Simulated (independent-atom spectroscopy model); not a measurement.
# Electron backscattering and penetration of LiMnO₂

Material: LiMnO₂, density 4.223 g/cm³ (from a cell in the Crystallography Open Database). Monte Carlo simulation with 6000 electron tracks, free-atom Dirac elastic cross sections and the Joy-Luo stopping power; no straggling, secondaries or channelling.

Input settings:

```yaml
task: "sem"
elements: ["Li", "Mn", "O"]
counts: [1, 1, 2]
density: 4.223   # g/cm^3
beam_energy: [2, 5, 10]   # keV
tilt: 0   # deg
```

Beam tilt 0° from the normal.

| beam (keV) | backscatter coefficient | mean exit energy / beam energy | depth holding 99 % of tracks (nm) | median deposition depth (nm) | radius holding 90 % of exits (nm) |
| --- | --- | --- | --- | --- | --- |
| 2 | 0.19 | 0.64 | 49 | 17 | 25 |
| 5 | 0.19 | 0.63 | 200 | 73 | 120 |
| 10 | 0.19 | 0.62 | 640 | 230 | 380 |

Run: 0.56 s of CPU time on 1 thread of Intel(R) Xeon(R) Processor @ 2.60GHz (shared host), peak memory 0.87 GiB.
